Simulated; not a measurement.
InPt under changes of volume

One of the cells (18.774 Å³/atom); the others are scaled copies at fixed shape and fractional positions:

```
Pt In
1.0
     1.58244    0.91362    4.32863
    -1.58244    0.91362    4.32863
     0.00000   -1.82725    4.32863
Pt In
1 1
Direct
  0.00000 0.00000 0.00000
  0.50000 0.50000 0.50000
```

The cell comes from a database or a generator and needn't be the stable form of this composition.

| Property | Result |
| --- | --- |
| Program | unnamed code |
| Functional | PBE |
| Potentials or basis | built-in PAW |
| Cutoff | 420 eV (not typed: the program's choice for these potentials) |
| k mesh | 10 × 10 × 10 |
| Occupations | fermi-dirac, width 0.05 eV |
| Spin | no spin polarisation |

```csv
volume (Å³/atom),energy over the lowest point (meV/atom),pressure (GPa)
17.648,28.11,9.1
18.023,?,?
18.399,2.17,2.4
18.774,0.00,-0.4
19.150,3.89,-2.8
19.525,13.07,-4.9
19.901,26.90,-6.8
```

Q: What does the run at 18.023 Å³/atom give?

A: Energy over the lowest point 11.22 meV/atom; pressure 5.5 GPa.

Worked out: A Birch-Murnaghan fit of order 3 (a polynomial in V^(-2/3)) to the other rows has its minimum at 18.71 Å³/atom with B0 = V·E''(V) = 131 GPa and B' = 5.5 at fixed shape and positions, which overstates the stiffness. It gives 11.23 meV/atom at 18.023 Å³/atom, against the run's 11.22, and -dE/dV = 5.5 GPa, against 5.5.

Energies are extrapolated to zero smearing.

Time and hardware: 7 timed runs behind this (PBE single point; inputs of 2 atoms) needed 1 to 1.6 s of wall time each (median 1.1 s), on 2 threads of Intel Xeon 6975P-C (Granite Rapids). Launch command: `dft run input.yaml --threads 2 --pin off --max-ram 5120MiB --backend cpu --events-out ev --progress --plain --runs-dir out`. The hosts were shared, and the program was a development build.
